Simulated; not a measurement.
# GaS: field gradients as cell or settings change, part 2 of 4

Aim: follow the field gradients at the nuclei of GaS through further changes. The cell is a COD entry. Its positions were relaxed in an earlier run. Planned: z stretched by -2 %, ions relaxed; z stretched by -1 %, ions relaxed; z stretched by +1 %, ions relaxed; z stretched by +2 %, ions relaxed.

DFT, PBE, plane-wave PAW, default files, scalar-relativistic, frozen cores.

## Step 3: Z stretched by -1 %, ions relaxed

input.yaml reads:

```yaml
crystal:
  lattice:
    - [3.585, 0.0, 0.0]
    - [-1.7925, 3.1047010726, 0.0]
    - [0.0, 0.0, 15.345]
  atoms:
    - { symbol: Ga, position: [0.3333333333, 0.6666666667, 0.1710185084] }
    - { symbol: Ga, position: [0.6666666667, 0.3333333333, 0.6710185084] }
    - { symbol: Ga, position: [0.3333333333, 0.6666666667, 0.3289814916] }
    - { symbol: Ga, position: [0.6666666667, 0.3333333333, 0.8289814916] }
    - { symbol: S, position: [0.3333333333, 0.6666666667, 0.6008026213] }
    - { symbol: S, position: [0.6666666667, 0.3333333333, 0.1008026213] }
    - { symbol: S, position: [0.3333333333, 0.6666666667, 0.8991973787] }
    - { symbol: S, position: [0.6666666667, 0.3333333333, 0.3991973787] }
kpoints:
  mp_grid: { grid: [14, 14, 3] }
scf:
  occupations: { method: fermi_dirac, width: 0.02 }
hamiltonian:
  xc: pbe
  pseudopotentials: { kind: paw, frozen_core: stored }
output:
  forces: true
  stress: true
  populations: true
  efg: { quadrupole_moments_barn: { Ga: 0.107, S: -0.0694 } }
relax:
  f_tol: 0.02
  max_steps: 60
```

Launch:

```sh
dft run input.yaml --threads 1 --pin off --max-ram 3072MiB --backend cpu --events-out ev --progress --plain --runs-dir out
```

Standard output:

```text
Warning: output.stress: scf.convergence.dr2_threshold = 1e-7 eV (the SCF's general default) is looser than the 8e-10 eV advised for a printed stress (1e-10 eV for each atom of the cell: 8). What an SCF threshold leaves in a stress goes as its square root, and in the free energy as the threshold itself, and one threshold admits the most on a small cell: of the crystals measured, under no hybrid functional and no lock of the moments, on runs that ended without the residual-converged pass, on stresses that held no estimate of that error, the worst erred by over 100 MPa in a component at 1e-7 eV an atom and by under 5 at 1e-10. Every solve of this run answers to scf.convergence.dr2_threshold, and the tensor of one is reported: a single SCF on the reported geometry and on this run's grids (its basis.xc_grid and basis.ecutrho_ratio typed), with scf.convergence.dr2_threshold at 8e-10 eV or tighter, prints it and tightens no other solve. Else set scf.convergence.dr2_threshold to 8e-10 eV or tighter. The threshold is an SCF's pass mark: one that does not reach it within its budget of iterations ends unconverged, or closes short of it on a stop that the run arms, and scf.convergence.dr2_threshold's page says what that costs each kind of run
Warning: RAYON_NUM_THREADS=1 ignored (pool sized by the plan → 1); use --threads N
Engine: dft, x86_64-unknown-linux-gnu
Pseudopotentials: kind: paw
Pseudopotential: Ga, paw, valence charge 13, recommended cutoff 420 eV (normal), Ga.paw
Pseudopotential: S, paw, valence charge 6, recommended cutoff 420 eV (normal), S.paw
Functional definition: PBE
  parameter kappa = 0.804
  parameter beta = 0.06672455060314922
  exchange = pbe_x(kappa = kappa, mu = beta*pi^2/3)
  correlation = pbe_c(beta = beta)
Crystal: 8 atoms, lattice volume = 170.795 Å³
Basis set: ecut = 420 eV, 3297 PW (Γ), exchange–correlation on 48×48×216 points (8 copies of the dense FFT grid, shifted against one another)
Bands: 46, of which v1, the nominal top of the filled ones, is band 38 counted from 1 (37 counted from 0)
Symmetry: 24 space group operations
Space group: P63/mmc (ITA 194), of the structure as read, at distance tolerance 5.5e-5 Å
k-points: 48 of 588
Non-local potential: Ga, projectors of the file, l = 0: 2, l = 1: 2, l = 2: 3, l = 3: 1
Non-local potential: S, projectors of the file, l = 0: 2, l = 1: 2, l = 2: 2
PAW form: soft (Blöchl's): semilocal exchange-correlation on the pseudo side does not see the compensation charge
PAW one-centre angular grid: Ga, 590 points (default); XC on 64 Gauss nodes
PAW one-centre angular grid: S, 110 points (default); XC on 64 Gauss nodes
Initial density: superposition of atomic densities (neutral atoms: chi_scale 0, normalization atom), corrected by the library's trained network
Initial wavefunctions: pseudopotential atomic-orbital guess
Functional: x = pbe(κ = 0.804, μ = 0.2195149727645171), c = pbe(β = 0.06672455060314922)
SCF iter   1: F=—  HF=-18745.444283 eV  |F-HF|=—  |Δ(HF+E_count)|=         —  Δρ=1.34e-3  dr2=2.49e-3  ethr=1.77e-3  ⟨swp⟩=7.3  Hψ=8751  notcnv=0  defer=1
preconditioner: auto → Resta (q_TF=auto, 2.384 Å⁻¹)  ε∞=4.0  [insulator: Δε(μ)=1.510 eV  Ē_g=14.197 eV  σ=0.020 eV  W_gap=1.00  n_scr=52 (ndim 8)  ℏωp=24.8 eV  f_vac=0.035  D(μ)=0.00/eV (n_scr^D=0)  ε∞_Penn≈4.0]
SCF iter   2: F=—  HF=-18745.444566 eV  |F-HF|=—  |Δ(HF+E_count)|=   2.83e-4  Δρ=7.18e-4  dr2=6.61e-4  ethr=3.28e-6  ⟨swp⟩=2.0  Hψ=4539  notcnv=0  defer=96
SCF iter   3: F=—  HF=-18745.444945 eV  |F-HF|=—  |Δ(HF+E_count)|=   3.79e-4  Δρ=2.01e-4  dr2=4.15e-5  ethr=8.69e-7  ⟨swp⟩=2.0  Hψ=3890  notcnv=0  defer=96
iter 4 did not close the SCF: its close was put off for the readings that it lacked (scf_convergence_deferred on its scf_iter line)
SCF iter   4: F=-18745.444929 eV  HF=-18745.444925 eV  |F-HF|=3.71e-6  |Δ(HF+E_count)|=   1.99e-5  Δρ=7.12e-5  dr2=7.15e-6  ethr=5.46e-8  ⟨swp⟩=2.0  Hψ=3856  notcnv=0  defer=96
iter 5 did not close the SCF: its close was put off for the readings that it lacked (scf_convergence_deferred on its scf_iter line)
SCF iter   5: F=-18745.444932 eV  HF=-18745.444930 eV  |F-HF|=1.21e-6  |Δ(HF+E_count)|=   5.13e-6  Δρ=2.33e-5  dr2=1.05e-6  ethr=9.40e-9  ⟨swp⟩=2.3  Hψ=3695  notcnv=0  defer=96
SCF iter   6: F=-18745.444932 eV  HF=-18745.444932 eV  |F-HF|=1.52e-7  |Δ(HF+E_count)|=   1.34e-6  Δρ=8.59e-6  dr2=1.75e-7  ethr=1.39e-9  ⟨swp⟩=2.0  Hψ=6232  notcnv=0
SCF 1 converged in 6 iterations: F = -18745.444932 eV  dr2 = 1.75e-7
relax step   1: F+E_penalty+E_count = -18745.44493189 eV  Δ(F+E_penalty+E_count) = +0.000e0 eV  max|allowed force component| = 1.100e-1 eV/Å  Δτ_max = 0.0000 Å  (6 SCF iters, dr2 threshold 1.00e-5 eV, accepted)
Initial density: handed on by an earlier stage of this run
Initial wavefunctions: those handed on with the density
iter 1 solved again at ethr=2.58e-6 eV; its pass at ethr=3.10e-3 eV (dr2=1.96e-3 eV) is discarded
SCF iter   1: F=—  HF=-18745.451101 eV  |F-HF|=—  |Δ(HF+E_count)|=         —  Δρ=1.47e-3  dr2=2.09e-3  ethr=2.58e-6  ⟨swp⟩=2.0  Hψ=6478  notcnv=0  defer=176
preconditioner: auto → Resta (q_TF=auto, 2.384 Å⁻¹)  ε∞=4.1  [insulator: Δε(μ)=1.508 eV  Ē_g=14.164 eV  σ=0.020 eV  W_gap=1.00  n_scr=52 (ndim 8)  ℏωp=24.8 eV  f_vac=0.031  D(μ)=0.00/eV (n_scr^D=0)  ε∞_Penn≈4.1]
SCF iter   2: F=—  HF=-18745.450752 eV  |F-HF|=—  |Δ(HF+E_count)|=   3.49e-4  Δρ=7.34e-4  dr2=5.28e-4  ethr=2.58e-6  ⟨swp⟩=2.0  Hψ=3860  notcnv=0  defer=176
SCF iter   3: F=—  HF=-18745.450734 eV  |F-HF|=—  |Δ(HF+E_count)|=   1.76e-5  Δρ=1.09e-4  dr2=1.85e-5  ethr=6.95e-7  ⟨swp⟩=2.0  Hψ=3868  notcnv=0  defer=176
SCF iter   4: F=—  HF=-18745.450743 eV  |F-HF|=—  |Δ(HF+E_count)|=   8.68e-6  Δρ=6.39e-5  dr2=5.32e-6  ethr=2.43e-8  ⟨swp⟩=2.0  Hψ=3856  notcnv=0  defer=176
SCF iter   5: F=—  HF=-18745.450740 eV  |F-HF|=—  |Δ(HF+E_count)|=   3.11e-6  Δρ=1.57e-5  dr2=8.47e-7  ethr=7.00e-9  ⟨swp⟩=2.0  Hψ=3840  notcnv=0  defer=176
SCF iter   6: F=-18745.450740 eV  HF=-18745.450740 eV  |F-HF|=1.95e-7  |Δ(HF+E_count)|=   4.08e-7  Δρ=7.69e-6  dr2=1.34e-7  ethr=9.95e-10  ⟨swp⟩=4.0  Hψ=7373  notcnv=0
SCF 2 converged in 6 iterations: F = -18745.450740 eV  dr2 = 1.34e-7
relax step   2: F+E_penalty+E_count = -18745.45074023 eV  Δ(F+E_penalty+E_count) = -5.808e-3 eV  max|allowed force component| = 5.583e-3 eV/Å  Δτ_max = 0.0211 Å  (6 SCF iters, dr2 threshold 7.56e-7 eV, accepted)
iter 1 solved again at ethr=1.77e-10 eV; its pass at ethr=3.10e-3 eV (dr2=1.35e-7 eV) is discarded
SCF iter   1: F=—  HF=-18745.450729 eV  |F-HF|=—  |Δ(HF+E_count)|=         —  Δρ=7.82e-6  dr2=1.35e-7  ethr=1.77e-10  ⟨swp⟩=1.0  Hψ=5582  notcnv=0  defer=176
preconditioner: auto → Resta (q_TF=auto, 2.384 Å⁻¹)  ε∞=4.1  [insulator: Δε(μ)=1.511 eV  Ē_g=14.160 eV  σ=0.020 eV  W_gap=1.00  n_scr=52 (ndim 8)  ℏωp=24.8 eV  f_vac=0.032  D(μ)=0.00/eV (n_scr^D=0)  ε∞_Penn≈4.1]
SCF iter   2: F=-18745.450740 eV  HF=-18745.450740 eV  |F-HF|=1.05e-7  |Δ(HF+E_count)|=   1.16e-5  Δρ=5.06e-6  dr2=6.38e-8  ethr=1.32e-10  ⟨swp⟩=2.2  Hψ=7241  notcnv=0
SCF 3 converged in 2 iterations: F = -18745.450740 eV  dr2 = 6.38e-8
relax step   3: F+E_penalty+E_count = -18745.45074026 eV  Δ(F+E_penalty+E_count) = -2.468e-8 eV  max|allowed force component| = 5.531e-3 eV/Å  Δτ_max = 0.0000 Å  (2 SCF iters, accepted)
NSCF: frozen V_eff on 48 k-points
the band table was solved once a step of the walk had ended and its energy, with any forces and stress, was formed, with the checks that follow a solve (9783 applications of the Hamiltonian). They found nothing against the state; the energy, forces and stress were not computed again (output.eigenvalues in the input reference)
SCF converged after 2 iterations
Free energy (F): -18745.450740 eV
Harris-Foulkes:  -18745.450740 eV  (|F-HF|=1.05e-7)
Internal energy: -18745.450740 eV  (E = F + TS)
E sigma→0 (E₀):  -18745.450740 eV
Fermi energy:    7.243845 eV
--- Per-component energies (eV) ---
  E_band       = -307.294450
  E_kinetic    = 889.299080
  E_local      = -9940.757000  (includes V_loc(G=0)·N_el)
  E_nonlocal   = 1815.215266
  E_hartree    = 4588.622714
  E_xc         = -664.006749
  E_vxc        = -580.638043  (∫ρ·V_xc dr)
  E_paw        = -10358.381649  (= ΣΔE_a)
  E_vpaw       = -1667.655920  (= ΣTr[D̂ρ^β])
  E_aug_tail   = -0.000440  (compensation charges beyond the density's cutoff)
  E_ewald      = -5075.441962
  E_smearing   = -0.000000  (= −TS)
  E_closure    = -0.000000  (closes the sum)
  Σ components = -18745.450740   (vs F -18745.450740, Δ=0.00e0)
--- Forces (eV/Å), atoms counted from 1 ---
  atom   1  Ga    -0.00000000     0.00000000    -0.00553066
  atom   2  Ga    -0.00000000    -0.00000000    -0.00553066
  atom   3  Ga    -0.00000000     0.00000000     0.00553066
  atom   4  Ga    -0.00000000     0.00000000     0.00553066
  atom   5  S      0.00000000     0.00000000     0.00517140
  atom   6  S      0.00000000    -0.00000000     0.00517140
  atom   7  S      0.00000000     0.00000000    -0.00517140
  atom   8  S     -0.00000000    -0.00000000    -0.00517140
  max |Σ_I F_I| component: 7.40e-17 eV/Å
--- Stress (GPa, compression-positive) ---
        2.455039       0.000000      -0.000000
        0.000000       2.455039      -0.000000
       -0.000000      -0.000000       2.648737
  P = ⅓ Tr σ = 2.5196 GPa (25.196 kbar)
--- PAW observables at the nuclei: V_zz in 10²¹ V/m², potentials from the cell's mean, atoms counted from 1 ---
  atom   1  Ga V_zz =    -7.427061   η = 0.0000   by run symmetry: allowed   C_q = -19.2157 MHz
            electrostatic potential = -4129.216279 V   contact ρ = none
  atom   2  Ga V_zz =    -7.427061   η = 0.0000   by run symmetry: allowed   C_q = -19.2157 MHz
            electrostatic potential = -4129.216279 V   contact ρ = none
  atom   3  Ga V_zz =    -7.427061   η = 0.0000   by run symmetry: allowed   C_q = -19.2157 MHz
            electrostatic potential = -4129.216279 V   contact ρ = none
  atom   4  Ga V_zz =    -7.427061   η = 0.0000   by run symmetry: allowed   C_q = -19.2157 MHz
            electrostatic potential = -4129.216279 V   contact ρ = none
  atom   5  S  V_zz =    -5.513398   η = 0.0000   by run symmetry: allowed   C_q = +9.2519 MHz
            electrostatic potential = -1632.655610 V   contact ρ = none
  atom   6  S  V_zz =    -5.513398   η = 0.0000   by run symmetry: allowed   C_q = +9.2519 MHz
            electrostatic potential = -1632.655610 V   contact ρ = none
  atom   7  S  V_zz =    -5.513398   η = 0.0000   by run symmetry: allowed   C_q = +9.2519 MHz
            electrostatic potential = -1632.655610 V   contact ρ = none
  atom   8  S  V_zz =    -5.513398   η = 0.0000   by run symmetry: allowed   C_q = +9.2519 MHz
            electrostatic potential = -1632.655610 V   contact ρ = none
--- Band table (eV; the first three rows and the last of 48) ---
  k-point 0: bands = ["-8.5135", "-8.5097", "-8.3780", "-8.3780", "-8.3778", "-8.3778", "-8.3220", "-8.3220", "-8.3219", "-8.3219", "-8.2933", "-8.2933", "-8.2933", "-8.2933", "-8.2501", "-8.2254", "-8.1386", "-8.1386", "-8.1385", "-8.1385", "-7.7668", "-7.5516", "-7.4488", "-7.2231", "-0.5562", "-0.0730", "1.8119", "3.0487", "4.8352", "4.8352", "4.9309", "4.9309", "4.9554", "4.9554", "4.9851", "5.0552", "5.0552", "6.4973", "8.1414", "8.8471", "9.3075", "9.5399", "11.0586", "11.0586", "11.1828", "11.1828"]
  k-point 1: bands = ["-8.5125", "-8.5106", "-8.3779", "-8.3779", "-8.3778", "-8.3778", "-8.3220", "-8.3220", "-8.3219", "-8.3219", "-8.2933", "-8.2933", "-8.2933", "-8.2933", "-8.2444", "-8.2321", "-8.1386", "-8.1386", "-8.1385", "-8.1385", "-7.7316", "-7.6398", "-7.3575", "-7.2604", "-0.4581", "-0.2231", "2.0975", "2.6868", "4.8492", "4.8492", "4.8876", "4.8876", "4.9996", "4.9996", "5.0401", "5.0401", "5.3896", "6.1019", "8.4019", "8.7348", "9.3506", "9.4657", "11.0862", "11.0862", "11.1478", "11.1478"]
  k-point 2: bands = ["-8.5184", "-8.5134", "-8.3960", "-8.3928", "-8.3761", "-8.3759", "-8.3671", "-8.3566", "-8.3187", "-8.3186", "-8.2951", "-8.2950", "-8.2921", "-8.2921", "-8.2199", "-8.2069", "-8.1390", "-8.1389", "-8.1307", "-8.1305", "-7.6896", "-7.4803", "-7.3888", "-7.1641", "-0.5080", "-0.0436", "1.8514", "2.9808", "4.4157", "4.4984", "4.6207", "4.6808", "4.7464", "4.8512", "4.8753", "4.9854", "5.2083", "6.4609", "8.4929", "9.0935", "9.6074", "9.8346", "10.8009", "10.9705", "11.1669", "11.2793"]
  k-point 47: bands = ["-8.6579", "-8.6572", "-8.5925", "-8.5917", "-8.4302", "-8.4301", "-8.3815", "-8.3812", "-8.3009", "-8.3009", "-8.2710", "-8.2709", "-8.2645", "-8.2645", "-8.1787", "-8.1784", "-8.1659", "-8.1659", "-8.0114", "-8.0114", "-5.6968", "-5.6823", "-5.5892", "-5.5742", "-0.8697", "-0.8515", "-0.0082", "0.0130", "1.5604", "1.6511", "1.9972", "2.1133", "3.3048", "3.4947", "3.8953", "4.0358", "4.5272", "4.6446", "8.3486", "8.6066", "9.5384", "9.6325", "10.7482", "10.8653", "11.2701", "11.8614"]
--- Relaxed structure (3 steps of the walk, 3 accepted, 0 SCFs on fresh bases) ---
  F+E_penalty+E_count = -18745.45074026 eV   max|allowed force component| = 5.531e-3 eV/Å
  atoms:
    - { symbol: Ga, position: [0.3333333333333333, 0.6666666666666666, 0.17034432917149656] }
    - { symbol: Ga, position: [0.6666666666666666, 0.3333333333333333, 0.6703443291714966] }
    - { symbol: Ga, position: [0.3333333333333333, 0.6666666666666666, 0.3296556708285035] }
    - { symbol: Ga, position: [0.6666666666666666, 0.3333333333333333, 0.8296556708285037] }
    - { symbol: S, position: [0.3333333333333333, 0.6666666666666666, 0.599430551772124] }
    - { symbol: S, position: [0.6666666666666666, 0.3333333333333333, 0.09943055177212401] }
    - { symbol: S, position: [0.3333333333333333, 0.6666666666666666, 0.9005694482278762] }
    - { symbol: S, position: [0.6666666666666666, 0.3333333333333333, 0.40056944822787605] }
--- Löwdin populations: 8 sites ---
  site symbol       q [e]
     0     Ga     12.8502
     1     Ga     12.8502
     2     Ga     12.8502
     3     Ga     12.8502
     4      S      6.0810
     5      S      6.0810
     6      S      6.0810
     7      S      6.0810
  spilling = 0.003621 (of n_electrons = 76.000000)
```

Wall time 2.1 min (1 thread of Intel Xeon at 2.50GHz (Skylake/Cascade Lake), shared host); peak memory 0.64 GiB.

Step by step:

```csv
step,energy change (eV),largest force component (eV/Å)
1,0.0000,0.110
2,-0.0058,0.006
3,-0.0058,0.006
```

Atom 7 and its like (S) moved farthest, 0.021 Å; the mean move was 0.016 Å.

State: gap on the mesh 1.51 eV, largest force 0.006 eV/Å, pressure 2.5 GPa.

Beside the values of step 2 (V_zz in 10²¹ V/m²):

```csv
site,atoms,"V_zz, step 2","V_zz, step 3","η, step 2","η, step 3"
Ga,"1, 2, 3, …",-7.48,-7.43,0.00,0.00
S,"5, 6, 7, …",-5.60,-5.51,0.00,0.00
```

The sizes of the gradients above 0.15 moved by 1.5 % at S (-5.600 to -5.513). With rigid cores the core electrons don't respond to the crystal's field.

(Part 2 of 4 ends here.)
